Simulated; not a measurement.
**CrAgSe2 (R3m): equation of state**

One table from this session's results is given with a row withheld; the runs are named, their logs left out.

Program: an electronic-structure code. Level of theory: DFT r²SCAN, scalar-relativistic, plane waves, PAW. These are calculated values, not measurements.

## The starting structure

The structure is trigonal, space group R3m (No. 160). Conventional cell: a = 3.729 Å, b = 3.729 Å, c = 21.110 Å, α = 90.00°, β = 90.00°, γ = 120.00°. Cr (site symmetry 3m) has 6 Se at 2.52 to 2.58 Å as nearest neighbours. Around Ag (site symmetry 3m) lie 4 Se at 2.53 to 2.78 Å. Se (site symmetry 3m) is surrounded by 3 Cr at 2.52 Å and 1 Ag at 2.53 Å. Around Se (site symmetry 3m) lie 3 Cr at 2.58 Å and 3 Ag at 2.78 Å.

Structure file:

```
CELL_PARAMETERS angstrom
0.00000 2.15287 14.07342
-1.86444 -1.07643 14.07342
1.86444 -1.07643 14.07342
ATOMIC_POSITIONS crystal
Cr 0.99762 0.99762 0.99762
Ag 0.07315 0.07315 0.07315
Se 0.13308 0.13308 0.13308
Se 0.36465 0.36465 0.36465
Cr 0.49762 0.49762 0.49762
Ag 0.57315 0.57315 0.57315
Se 0.63308 0.63308 0.63308
Se 0.86465 0.86465 0.86465
```

An earlier run at r²SCAN left this cell at 21.183 Å³/atom and -0.02 GPa (8×8×8 mesh). The large moments point both ways and cancel.

Volume factors to run: 0.980, 1.020, 0.960, 1.040.

The first run:

File input.yaml:

```yaml
crystal:
  lattice:
    - [0.0, 2.1384176716, 13.9789661182]
    - [-1.8519240275, -1.0692088358, 13.9789661182]
    - [1.8519240275, -1.0692088358, 13.9789661182]
  atoms:
    - { symbol: Cr, position: [-0.0023826844, -0.0023826844, -0.0023826844], spin: 3.22 }
    - { symbol: Ag, position: [0.0731480865, 0.0731480865, 0.0731480865] }
    - { symbol: Se, position: [0.1330818121, 0.1330818121, 0.1330818121] }
    - { symbol: Se, position: [0.3646527857, 0.3646527857, 0.3646527857] }
    - { symbol: Cr, position: [0.4976173156, 0.4976173156, 0.4976173156], spin: -3.22 }
    - { symbol: Ag, position: [0.5731480865, 0.5731480865, 0.5731480865] }
    - { symbol: Se, position: [0.6330818121, 0.6330818121, 0.6330818121] }
    - { symbol: Se, position: [0.8646527857, 0.8646527857, 0.8646527857] }
basis:
  ecutwfc: 500
  ecutrho_ratio: 4
kpoints:
  mp_grid: { grid: [8, 8, 8] }
hamiltonian:
  xc: r2scan
scf:
  occupations: { method: gaussian, width: 0.05 }
output:
  forces: true
  stress: true
  eigenvalues: true
  populations: true
magnetization:
  spin_polarized: true
relax:
  f_tol: 0.01
  max_steps: 40
  cell: { stress_tol: 0.1, fix: [volume] }
```

On the command line:

```bash
> dft run input.yaml --threads 8 --pin off --max-ram 22528MiB --backend cpu --events-out ev --progress --plain --runs-dir out
```

Steps of the session up to this table: Scaling the volume by 0.980; Volume × 1.020; At 0.960 of the relaxed volume; Volume × 1.040.

One of the session's tables, all rows but one given; the rest of the session is left out.

It belongs to the step «Energy and pressure against volume». 

```
volume (Å³/atom)  energy (meV/atom)  pressure (GPa)  moment of atom 1 (μB)
          20.336               7.81            3.09                   2.88
          20.760                  ?               ?                      ?
          21.183               0.00           -0.02                   2.93
          21.607               1.82           -1.34                   2.96
          22.031               6.94           -2.52                   2.98
```

Estimate the missing values for volume (Å³/atom) = 20.760.

Worked estimate for «energy (meV/atom)». A straight line through the neighbours (20.336, 7.81) and (21.183, 0.00) gives 7.81 + (0.00 − 7.81) × (20.760 − 20.336) / (21.183 − 20.336) = 3.90; a parabola fitted to 3 rows on both sides gives 1.99.

**Answer.** energy (meV/atom): 1.86; pressure (GPa): 1.45; moment of atom 1 (μB): 2.90. In «energy (meV/atom)» the line misses by +2.04 and the parabola by +0.13.

Limits of these values: Warnings in the runs' records: stability check not made.

Run times: 5 of the runs behind this (inputs of 8 atoms) needed 65 s to 1.9 min of wall time each (median 76 s), on 8 threads of Intel Xeon 6975P-C (Granite Rapids). The hosts were shared, and the program was a development build.
